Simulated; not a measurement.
Runs of the program on GaAs. The structure is orthorhombic, space group Imm2 (No. 44). The conventional cell has a = 4.956 Å, b = 5.263 Å, c = 2.970 Å, α = 90.00°, β = 90.00°, γ = 90.00°. As (site symmetry mm2) is surrounded by 4 Ga at 2.67 to 2.69 Å and 2 As at 2.97 Å. Around Ga (site symmetry mm2) lie 4 As at 2.67 to 2.69 Å and 2 Ga at 2.97 Å. Measurements of this composition are mostly on another form, of space group No. 216.

```tsv
task	level	spin	cell	k mesh	cutoff (eV)	points for each segment of the path	gap on the mesh (eV)	pressure (GPa)	relaxed volume (Å³/atom)	largest force (eV/Å)
single point	r2SCAN0	off	as given	5 × 5 × 5	500	-	none	-5.2	-	0.04
band structure	HSEsol	off	as given	5 × 5 × 5	420	4	none	-5.5	-	0.03
single point	r2SCANh	off	as given	5 × 5 × 5	500	-	none	-3.9	-	0.03
single point	PBE0	off	as given	5 × 5 × 5	420	-	none	-3.6	-	0.02
relaxation of cell and atoms	PBEsol0	off	relaxed	5 × 5 × 5	420	-	none	0.0	17.95	-
single point	HSE06	SOC, no magnetisation	as given	4 × 4 × 4	420	-	none	-4.3	-	0.08
band structure	HSE03	off	as given	5 × 5 × 5	420	4	none	-2.8	-	0.03
single point	PBE0	SOC, no magnetisation	as given	4 × 4 × 4	420	-	none	-4.5	-	0.08
single point	PBEsol0	off	as given	5 × 5 × 5	420	-	none	-6.0	-	0.02
band structure	HSE06	off	as given	5 × 5 × 5	420	4	none	(c)	-	0.03
relaxation of cell and atoms	HSE06	off	relaxed	5 × 5 × 5	420	-	none	0.0	(b)	-
single point	B3LYP	off	as given	5 × 5 × 5	420	-	none	(a)	-	0.06
```

Alike in all rows: potentials or basis built-in PAW; smearing fermi-dirac 0.05 eV; the mesh is coarse, so values aren't converged.

Problem. Estimate the missing entries.

Solution. (a) 2.8; (b) 18.81; (c) -3.3.

Caveats: all runs use coarse meshes; the PAW data sets come from PBE, with cores solved anew for the run's functional, which leaves a small shift of forces and pressure; the thresholds are loose for stress (some runs); the plane-wave basis is chosen anew once the cell has moved, so the energies of steps on either side of that aren't comparable (some runs).

A k mesh can miss the band edges, and rows without SOC leave out spin-orbit coupling on As, Ga.

A gap of «none» marks a metal or a gap under the smearing width.

Timing: 12 timed runs behind this (inputs of 2 atoms) took 11 s to 2 min of wall time each (median 55 s), on 2 threads of AMD EPYC 7R13 (Zen 3) or Arm Neoverse V1, plus one NVIDIA H100 GPU for 10 of the runs. Among them: B3LYP single point, 11 s on one NVIDIA H100 GPU, with 2 threads; HSE06 band structure, 53 s on one NVIDIA H100 GPU, with 2 threads; PBE0 single point with spin-orbit coupling, 58 s on one NVIDIA H100 GPU, with 2 threads; HSE06 cell relaxation, 2 min on one NVIDIA H100 GPU, with 2 threads. This isn't a like-for-like benchmark. The hosts were shared with other jobs. The program was a development build.
